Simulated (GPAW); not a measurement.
Set up this calculation in GPAW 26.7.0, as an ASE script.

```
Task                : single point
Functional          : LDA
Potentials or basis : the program's PAW data sets (release 1.2.1) made for this functional
Cutoff              : 600 eV
Basis               : pw
k mesh              : 8 × 8 × 8
Occupations         : gaussian, width 0.02 eV
Spin                : no spin polarisation
Maxiter             : 150
```

The structure of HgS lies in POSCAR:

```
HgS
1.0
    4.1377767500      0.0000000000      0.0000000000
    2.0688883750      3.5834197807      0.0000000000
    2.0688883750      1.1944732602      3.3784805690
Hg S
1 1
Direct
    0.0000000000      0.0000000000      0.0000000000
    0.7500000000      0.7500000000      0.7500000000
```

Measurements of this composition are mostly on another form, of space group No. 152.

The cell isn't the ideal one: the cell as VASP's run set it.

These files were run (other wordings do the same):

run.py

```python
from ase.dft.bandgap import bandgap
from ase.io import read, write
from ase.units import GPa
from gpaw import GPAW, PW

atoms = read('POSCAR')

calc = GPAW(mode=PW(600),
            xc='LDA',
            kpts={'size': (8, 8, 8), 'gamma': True},
            occupations={'name': 'methfessel-paxton', 'order': 0, 'width': 0.02},
            nbands=18,
            convergence={'density': 1e-05, 'energy': 1e-05},
            maxiter=150,
            txt='gpaw.txt')
atoms.calc = calc
energy = atoms.get_potential_energy()
forces = atoms.get_forces()
stress = atoms.get_stress()
calc.write('gs.gpw')
write('result.traj', atoms)
print(f'Energy: {energy:.6f} eV')
print('Forces (eV/A):')
print(forces.round(4))
print('Stress (GPa):', (stress / GPa).round(3))
print('Fermi level:', round(calc.get_fermi_level(), 4), 'eV')
print(f'Gap: {bandgap(calc)[0]:.4f} eV, direct: {bandgap(calc, direct=True)[0]:.4f} eV')
```

Potentials or basis: the program's PAW data sets (release 1.2.1) made for this functional, pw.

The run is started by

```bash
$ OMP_NUM_THREADS=1 python run.py
```

Results of the run:

```json
{
 "Pressure": "-0.9 GPa",
 "Band gap on the k mesh": "none (metal or under the smearing width)"
}
```

Run time: 17 s on 1 thread of Intel(R) Xeon(R) Platinum 8259CL CPU @ 2.50GHz (Skylake/Cascade Lake) (shared host), peak memory 0.16 GiB.
